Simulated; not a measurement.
Ca₃BiN (Pm-3m) from a database structure, relaxed with r2SCAN in a plane-wave code: space group Pm-3m (No. 221), cubic; a = 4.886 Å in the conventional setting, 23.33 Å³ an atom. Ca has 2 N at 2.44 Å and 4 Bi at 3.45 Å; Bi has 12 Ca at 3.45 Å; N has 6 Ca at 2.44 Å. The primitive cell holds 5 atoms in 116.63 Å³. (Simulation; spin polarisation is off.)

Computed values: PBE gives a gap of 0.37 eV and PBE0 (25 % exact exchange) 1.67 eV; one over PBE's mean ε∞ is 0.079. HSE06 (4×4×4) gives a least gap of 1.06 eV, direct. PBE's ε∞ is 12.71.

Taking the gap as linear in the share of unscreened exchange, estimate the gap of the hybrid whose share is 1/ε∞.
The slope is (1.67 − 0.37)/0.25 = 5.20 eV per unit share, so E_g ≈ 0.37 + 5.20 × 0.079 = 0.78 eV. The run with that share gives 0.77 eV (4×4×4 mesh), -0.01 eV from the straight line.

At what wavelength does absorption set in by HSE06, excitons left aside?
λ = 1239.84 eV nm/E: 1170 nm for the least gap. That lies in the infrared.

What refractive index and reflectivity at normal incidence follow, below the gap and above the phonons?
n = √12.71 = 3.565; R = ((n − 1)/(n + 1))² = (2.565/4.565)² = 31.6 % a face.

Spin-orbit coupling is left out; in compounds of Pb, Bi, Tl or Hg it can lower a gap by up to about 1 eV, split its edges or invert the bands.

The meshes of the hybrids are coarse, so their gaps aren't converged to the digits shown.

Cost: 8 timed runs behind this (inputs of 5 atoms) took 1.4 to 42 s of wall time each (median 12 s), on 4 threads of Arm Neoverse V2. For example: PBE band structure, 2.3 s; PBE relaxation, 3.4 s; r2SCAN relaxation, 7.8 s; HSE06 single point, 30 s; PBE0 single point, 30 s. This isn't a like-for-like benchmark. The hosts were shared, and the program was a development build.
